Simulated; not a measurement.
The geometry is COD entry 8000223, unchecked; take it as a test cell.

PaAs₂: DFT, PBE, all-electron LAPW, scalar-relativistic.

```yaml
crystal:
  lattice:
    - [3.968, 0.0, 0.0]
    - [0.0, 3.968, 0.0]
    - [0.0, 0.0, 8.127]
  atoms:
    - { symbol: Pa, position: [0.0, 0.5, 0.735] }
    - { symbol: Pa, position: [0.5, 0.0, 0.265] }
    - { symbol: As, position: [0.0, 0.5, 0.33] }
    - { symbol: As, position: [0.5, 0.0, 0.67] }
    - { symbol: As, position: [0.0, 0.0, 0.0] }
    - { symbol: As, position: [0.5, 0.5, 0.0] }
kpoints:
  mp_grid: { grid: [8, 8, 4] }
  band_path:
    path:
      - [0.0, 0.0, 0.0]
      - [0.0, 0.5, 0.0]
      - [0.5, 0.5, 0.0]
      - [0.0, 0.0, 0.0]
      - [0.0, 0.0, 0.5]
      - [0.0, 0.5, 0.5]
      - [0.5, 0.5, 0.5]
      - [0.0, 0.0, 0.5]
      - [0.0, 0.5, 0.0]
    npoints: 8
scf:
  occupations: { method: fermi_dirac, width: 0.08 }
hamiltonian:
  xc: pbe
  pseudopotentials: { kind: all_electron, lapw: { basis_error: 0.001 } }
output:
  forces: true
  stress: true
  eigenvalues: true
  populations: true
  dos: { projected: true, de: 0.2, e_range: [-14, 8] }
```

Output:

```
Pa: projections on atomic orbitals take those of the free atom 1s2 2s2 2p6 3s2 3p6 3d10 4s2 4p6 4d10 4f14 5s2 5p6 5d10 5f2 6s2 6p6 6d1 7s2, of charge +0.00 (hamiltonian.pseudopotentials.projection_atoms)
As: projections on atomic orbitals take those of the free atom 1s2 2s2 2p6 3s2 3p6 3d10 4s2 4p3, of charge +0.00 (hamiltonian.pseudopotentials.projection_atoms)
LAPW: plane waves up to 7.930 Å⁻¹, error target 1.0e-3 eV per atom; small_component_spin mean_spin; As in spheres of 1.346 Å, 23 of its electrons in bands, Dirac shells []; Pa in spheres of 1.509 Å, 31 of its electrons in bands, Dirac shells []
band count auto-derived: 94 (N_el = 154.0; filled up to band 77; 93 by the electrons, moments and atoms)
Engine: dft
Pseudopotentials: kind: all_electron
Pseudopotential: Pa, LAPW, valence charge 31, Koelling and Harmon's equation, gaussian nucleus
Pseudopotential: As, LAPW, valence charge 23, Koelling and Harmon's equation, gaussian nucleus
Functional definition: PBE
  parameter kappa = 0.804
  parameter beta = 0.06672455060314922
  exchange = pbe_x(kappa = kappa, mu = beta*pi^2/3)
  correlation = pbe_c(beta = beta)
Crystal: 6 atoms, lattice volume = 127.960 Å³
Basis set: ecut = 239.57164306630017 eV, 1053 PW (Γ), exchange–correlation at level 2
Bands: 94, of which v1, the nominal top of the filled ones, is band 77 counted from 1 (76 counted from 0)
Symmetry: 16 space group operations
Space group: P4/nmm (ITA 129), of the structure as read, at distance tolerance 5.0e-5 Å
k-points: 45 of 256
Non-local potential: Pa, projectors of the file, none
Non-local potential: As, projectors of the file, none
Initial density: superposition of atomic densities (chi_scale 0.1, normalization cell, long waves kept (reshape's long-wave potential 0.24 eV rms))
Initial wavefunctions: plane waves of lowest kinetic energy (no species holds an atomic orbital)
Functional: x = pbe(κ = 0.804, μ = 0.2195149727645171), c = pbe(β = 0.06672455060314922)
iter 1 solved again at ethr=5.44e-3 eV; its pass at ethr=1.00e-1 eV (dr2=8.37e0 eV) is discarded
SCF iter   1: F=—  HF=-1725903.061574 eV  |F-HF|=—  |Δ(HF+E_count)|=         —  Δρ=5.45e-2  dr2=8.37e0  ethr=5.44e-3  ⟨swp⟩=2.0  Hψ=26887  notcnv=0
preconditioner: auto → Kerker (q_TF=auto, 2.814 Å⁻¹)  [metal: Δε(μ)=0.073 eV  Ē_g=11.626 eV  σ=0.080 eV  W_gap=0.22  n_scr=54 (ndim 8)  ℏωp=21.3 eV  f_vac=0.002  D(μ)=1.43/eV (n_scr^D=2)]
SCF iter   2: F=—  HF=-1725899.893752 eV  |F-HF|=—  |Δ(HF+E_count)|=    3.17e0  Δρ=3.91e-2  dr2=5.31e0  ethr=5.44e-3  ⟨swp⟩=3.0  Hψ=13369  notcnv=0
SCF iter   3: F=—  HF=-1725898.413407 eV  |F-HF|=—  |Δ(HF+E_count)|=    1.48e0  Δρ=2.46e-2  dr2=1.58e0  ethr=3.45e-3  ⟨swp⟩=3.0  Hψ=12490  notcnv=0
SCF iter   4: F=—  HF=-1725898.403140 eV  |F-HF|=—  |Δ(HF+E_count)|=   1.03e-2  Δρ=1.83e-2  dr2=1.15e0  ethr=1.03e-3  ⟨swp⟩=2.9  Hψ=13062  notcnv=0
iter 5 solved again at ethr=3.28e-5 eV; its pass at ethr=7.45e-4 eV (dr2=5.04e-2 eV) is discarded
SCF iter   5: F=—  HF=-1725897.955298 eV  |F-HF|=—  |Δ(HF+E_count)|=   4.48e-1  Δρ=3.93e-3  dr2=5.03e-2  ethr=3.28e-5  ⟨swp⟩=2.0  Hψ=21029  notcnv=0
SCF iter   6: F=—  HF=-1725897.970123 eV  |F-HF|=—  |Δ(HF+E_count)|=         —  Δρ=5.94e-3  dr2=1.24e-1  ethr=3.27e-5  ⟨swp⟩=3.0  Hψ=13279  notcnv=0
the basis was enlarged: its passes take 1.5 MiB over the memory plan, 2 of 2 planned eigensolver slots
SCF iter   7: F=—  HF=-1725897.950504 eV  |F-HF|=—  |Δ(HF+E_count)|=   1.96e-2  Δρ=4.09e-3  dr2=6.03e-2  ethr=3.27e-5  ⟨swp⟩=2.0  Hψ=12537  notcnv=0
SCF iter   8: F=—  HF=-1725897.934839 eV  |F-HF|=—  |Δ(HF+E_count)|=   1.57e-2  Δρ=2.18e-3  dr2=1.70e-2  ethr=3.27e-5  ⟨swp⟩=2.0  Hψ=12073  notcnv=0
SCF iter   9: F=—  HF=-1725897.928286 eV  |F-HF|=—  |Δ(HF+E_count)|=   6.55e-3  Δρ=2.84e-4  dr2=2.67e-4  ethr=1.10e-5  ⟨swp⟩=2.3  Hψ=12525  notcnv=0
SCF iter  10: F=—  HF=-1725897.928250 eV  |F-HF|=—  |Δ(HF+E_count)|=   3.55e-5  Δρ=8.33e-5  dr2=2.13e-5  ethr=1.73e-7  ⟨swp⟩=2.4  Hψ=12594  notcnv=0
SCF iter  11: F=—  HF=-1725897.928253 eV  |F-HF|=—  |Δ(HF+E_count)|=   2.32e-6  Δρ=5.15e-5  dr2=1.59e-5  ethr=1.38e-8  ⟨swp⟩=2.2  Hψ=12590  notcnv=0
SCF iter  12: F=—  HF=-1725897.928251 eV  |F-HF|=—  |Δ(HF+E_count)|=   1.75e-6  Δρ=2.71e-5  dr2=3.08e-6  ethr=1.03e-8  ⟨swp⟩=2.0  Hψ=12572  notcnv=0
SCF iter  13: F=—  HF=-1725897.928250 eV  |F-HF|=—  |Δ(HF+E_count)|=   6.92e-7  Δρ=1.21e-5  dr2=2.80e-7  ethr=2.00e-9  ⟨swp⟩=2.0  Hψ=12572  notcnv=0
SCF iter  14: F=-1725897.928250 eV  HF=-1725897.928250 eV  |F-HF|=8.87e-8  |Δ(HF+E_count)|=   6.92e-8  Δρ=4.18e-6  dr2=5.99e-8  ethr=1.82e-10  ⟨swp⟩=3.0  Hψ=12659  notcnv=0
SCF 1 converged in 14 iterations: F = -1725897.928250 eV  dr2 = 5.99e-8
NSCF: frozen V_eff on 65 k-points
SCF converged after 14 iterations
Free energy (F): -1725897.928250 eV
Harris-Foulkes:  -1725897.928250 eV  (|F-HF|=8.87e-8)
Internal energy: -1725897.841759 eV  (E = F + TS)
E sigma→0 (E₀):  -1725897.885005 eV
Entropy (-TS):   -0.086491 eV (-14.415 meV/atom)
Fermi energy:    18.250263 eV
--- Per-component energies (eV) ---
  E_band       = -9011.873632
  E_kinetic    = 2027200.670148
  E_xc         = -34511.069040
  E_electrostatic = -3718587.442867  (all electrons and nuclei)
  E_smearing   = -0.086491  (= −TS)
  E_closure    = 0.000000  (closes the sum)
  E_atoms      = -1725857.411972  (free atoms, spherical and without spin; not in F)
  Σ components = -1725897.928250   (vs F -1725897.928250, Δ=0.00e0)
  Basis errors (estimates in eV, not in F): energy 3.1e-4 per atom: plane waves 2.7e-4 (1.5e-4 summed), levels above the bands 2.1e-19, relativity 4.8e-8, radial functions 4.5e-5, core shells 2.6e-7; eigenvalues (radial functions only) 8.1e-7; not estimated: angular momenta, meshes, grids; target (lapw.basis_error) 1.0e-3; muffin-tin radii As 1.346 Å, Pa 1.509 Å
--- Forces (eV/Å), atoms counted from 1 ---
  atom   1  Pa     0.00000000     0.00000000    -1.23500899
  atom   2  Pa     0.00000000     0.00000000     1.23500899
  atom   3  As     0.00000000     0.00000000     1.24007630
  atom   4  As     0.00000000     0.00000000    -1.24007630
  atom   5  As     0.00000000     0.00000000     0.00000000
  atom   6  As     0.00000000     0.00000000     0.00000000
  max |Σ_I F_I| component: 2.22e-16 eV/Å
--- Stress (GPa, compression-positive) ---
        6.470094       0.000000       0.000000
        0.000000       6.470094       0.000000
        0.000000       0.000000       5.105038
  P = ⅓ Tr σ = 6.0151 GPa (60.151 kbar)
--- Band table (eV; the first three rows and the last of 45) ---
  k-point 0: bands = ["-273.5484", "-273.5484", "-176.2353", "-176.2353", "-176.2353", "-176.2353", "-176.2313", "-176.2313", "-167.0442", "-167.0441", "-166.3014", "-166.3014", "-110.4544", "-110.4544", "-110.4536", "-110.4536", "-110.3449", "-110.3448", "-109.7114", "-109.7114", "-109.6558", "-109.6558", "-109.6558", "-109.6558", "-72.4025", "-72.4025", "-72.3829", "-72.3829", "-72.3828", "-72.3828", "-72.3828", "-72.3828", "-72.3785", "-72.3785", "-23.8056", "-23.8017", "-17.5638", "-17.5363", "-17.4935", "-17.4602", "-17.4483", "-17.4483", "-17.4277", "-17.4277", "-17.4229", "-17.3858", "-16.7503", "-16.7501", "-16.7329", "-16.7329", "-16.7319", "-16.7319", "-16.7175", "-16.7171", "-16.6957", "-16.6954", "-0.8986", "-0.4536", "-0.3140", "-0.3140", "-0.2683", "-0.2683", "4.8914", "7.2515", "7.8254", "10.0071", "13.9799", "13.9799", "14.0793", "14.8660", "15.2637", "16.5990", "16.5990", "16.8450", "16.8450", "17.4260", "18.3401", "18.5389", "18.8802", "19.0095", "19.0095", "19.0253", "19.0613", "19.0613", "19.1723", "19.5692", "20.2912", "20.2912", "20.3200", "20.3398", "20.3398", "20.4939", "20.8911", "21.1477"]
  k-point 1: bands = ["-273.5484", "-273.5484", "-176.2353", "-176.2353", "-176.2353", "-176.2353", "-176.2313", "-176.2313", "-167.0442", "-167.0441", "-166.3014", "-166.3014", "-110.4544", "-110.4544", "-110.4536", "-110.4536", "-110.3449", "-110.3448", "-109.7114", "-109.7114", "-109.6558", "-109.6558", "-109.6558", "-109.6558", "-72.4025", "-72.4025", "-72.3829", "-72.3829", "-72.3828", "-72.3828", "-72.3828", "-72.3828", "-72.3785", "-72.3785", "-23.8051", "-23.8023", "-17.5638", "-17.5363", "-17.4935", "-17.4602", "-17.4483", "-17.4483", "-17.4277", "-17.4277", "-17.4229", "-17.3858", "-16.7502", "-16.7501", "-16.7329", "-16.7329", "-16.7319", "-16.7319", "-16.7175", "-16.7171", "-16.6957", "-16.6954", "-0.8526", "-0.5125", "-0.3074", "-0.3074", "-0.2751", "-0.2751", "5.0069", "7.0466", "7.8718", "10.0078", "13.9626", "13.9903", "13.9903", "15.2240", "15.3623", "16.5174", "16.5174", "16.9263", "16.9263", "17.6139", "17.9437", "18.4034", "18.9224", "18.9456", "18.9456", "19.0433", "19.1471", "19.1656", "19.1656", "19.5700", "19.8232", "19.8232", "20.1780", "20.5519", "20.8175", "20.8175", "20.8356", "21.2889"]
  k-point 2: bands = ["-273.5484", "-273.5484", "-176.2353", "-176.2353", "-176.2353", "-176.2353", "-176.2313", "-176.2313", "-167.0442", "-167.0441", "-166.3014", "-166.3014", "-110.4544", "-110.4544", "-110.4536", "-110.4536", "-110.3449", "-110.3448", "-109.7114", "-109.7114", "-109.6558", "-109.6558", "-109.6558", "-109.6558", "-72.4025", "-72.4025", "-72.3829", "-72.3829", "-72.3828", "-72.3828", "-72.3828", "-72.3828", "-72.3785", "-72.3785", "-23.8041", "-23.8032", "-17.5638", "-17.5364", "-17.4935", "-17.4602", "-17.4483", "-17.4483", "-17.4277", "-17.4277", "-17.4228", "-17.3858", "-16.7502", "-16.7502", "-16.7329", "-16.7329", "-16.7319", "-16.7319", "-16.7175", "-16.7171", "-16.6957", "-16.6954", "-0.7816", "-0.5961", "-0.2919", "-0.2919", "-0.2906", "-0.2906", "5.1414", "6.8401", "7.9031", "10.0085", "13.8685", "14.0009", "14.0009", "15.1870", "16.2272", "16.4576", "16.4576", "16.9866", "16.9866", "17.0420", "17.9649", "18.1019", "18.9127", "18.9127", "19.0054", "19.0840", "19.0994", "19.2900", "19.2900", "19.5538", "19.5538", "19.5708", "20.0491", "20.6619", "20.7280", "21.0257", "21.0257", "21.3739"]
  k-point 44: bands = ["-273.5484", "-273.5484", "-176.2353", "-176.2353", "-176.2353", "-176.2353", "-176.2313", "-176.2313", "-167.0441", "-167.0441", "-166.3014", "-166.3014", "-110.4544", "-110.4544", "-110.4535", "-110.4535", "-110.3448", "-110.3448", "-109.7114", "-109.7114", "-109.6558", "-109.6558", "-109.6558", "-109.6558", "-72.4024", "-72.4024", "-72.3829", "-72.3829", "-72.3828", "-72.3828", "-72.3828", "-72.3828", "-72.3785", "-72.3785", "-23.7703", "-23.7703", "-17.5204", "-17.5204", "-17.5127", "-17.5127", "-17.4494", "-17.4494", "-17.4256", "-17.4256", "-17.3967", "-17.3967", "-16.7506", "-16.7506", "-16.7335", "-16.7335", "-16.7322", "-16.7322", "-16.7131", "-16.7131", "-16.6927", "-16.6927", "-0.8329", "-0.8329", "-0.7955", "-0.7955", "-0.4136", "-0.4136", "7.5090", "7.5090", "7.5830", "7.5830", "12.1098", "12.1098", "14.9857", "14.9857", "16.1308", "16.1308", "17.0711", "17.0711", "17.0940", "17.0940", "18.6452", "18.6452", "18.9730", "18.9730", "19.0512", "19.0512", "19.1208", "19.1208", "19.1275", "19.1275", "19.5104", "19.5104", "19.6039", "19.6039", "22.1188", "22.1188", "22.6594", "22.6594"]
--- Löwdin populations: 6 sites ---
  site symbol       q [e]
     0     Pa     91.3085
     1     Pa     91.3085
     2     As     32.8842
     3     As     32.8842
     4     As     32.7406
     5     As     32.7406
  spilling = 0.000425 (of n_electrons = 314.000000)
```

populations.tsv:

```
# site	symbol	l	j	q
# orbitals = lowdin
# n_electrons = 314.000000
# spilling = 0.000425
# projection_atom_Pa: 1s2 2s2 2p6 3s2 3p6 3d10 4s2 4p6 4d10 4f14 5s2 5p6 5d10 5f2 6s2 6p6 6d1 7s2
# projection_atom_As: 1s2 2s2 2p6 3s2 3p6 3d10 4s2 4p3
0	Pa	0_1S	-	2.000000
0	Pa	0_2S	-	1.999996
0	Pa	0_3S	-	1.999948
0	Pa	0_4S	-	1.999546
0	Pa	0_5S	-	1.995869
0	Pa	0_6S	-	1.936578
0	Pa	0_7S	-	0.482278
0	Pa	1_2P	-	6.000000
0	Pa	1_3P	-	6.000000
0	Pa	1_4P	-	5.999989
0	Pa	1_5P	-	5.999440
0	Pa	1_6P	-	5.950849
0	Pa	2_3D	-	10.000000
0	Pa	2_4D	-	9.999999
0	Pa	2_5D	-	9.998479
0	Pa	2_6D	-	3.139911
0	Pa	3_4F	-	13.999999
0	Pa	3_5F	-	1.805573
1	Pa	0_1S	-	2.000000
1	Pa	0_2S	-	1.999996
1	Pa	0_3S	-	1.999948
1	Pa	0_4S	-	1.999546
1	Pa	0_5S	-	1.995869
1	Pa	0_6S	-	1.936578
1	Pa	0_7S	-	0.482278
1	Pa	1_2P	-	6.000000
1	Pa	1_3P	-	6.000000
1	Pa	1_4P	-	5.999989
1	Pa	1_5P	-	5.999440
1	Pa	1_6P	-	5.950849
1	Pa	2_3D	-	10.000000
1	Pa	2_4D	-	9.999999
1	Pa	2_5D	-	9.998479
1	Pa	2_6D	-	3.139911
1	Pa	3_4F	-	13.999999
1	Pa	3_5F	-	1.805573
2	As	0_1S	-	1.999984
2	As	0_2S	-	1.999239
2	As	0_3S	-	1.983904
2	As	0_4S	-	1.472853
2	As	1_2P	-	5.999989
2	As	1_3P	-	5.996698
2	As	1_4P	-	3.434762
2	As	2_3D	-	9.996764
3	As	0_1S	-	1.999984
3	As	0_2S	-	1.999239
3	As	0_3S	-	1.983904
3	As	0_4S	-	1.472853
3	As	1_2P	-	5.999989
3	As	1_3P	-	5.996698
3	As	1_4P	-	3.434762
3	As	2_3D	-	9.996764
4	As	0_1S	-	1.999987
4	As	0_2S	-	1.999388
4	As	0_3S	-	1.987015
4	As	0_4S	-	1.539066
4	As	1_2P	-	5.999991
4	As	1_3P	-	5.997092
4	As	1_4P	-	3.220194
4	As	2_3D	-	9.997878
5	As	0_1S	-	1.999987
5	As	0_2S	-	1.999388
5	As	0_3S	-	1.987015
5	As	0_4S	-	1.539066
5	As	1_2P	-	5.999991
5	As	1_3P	-	5.997092
5	As	1_4P	-	3.220194
5	As	2_3D	-	9.997878
```

Semilocal functionals without a Hubbard term describe localised f shells poorly; where the shell is localised, the real material differs.

Run time: the run behind this (6 atoms in its input) took 2.8 min on 2 threads (processor not recorded). The program was a development build.
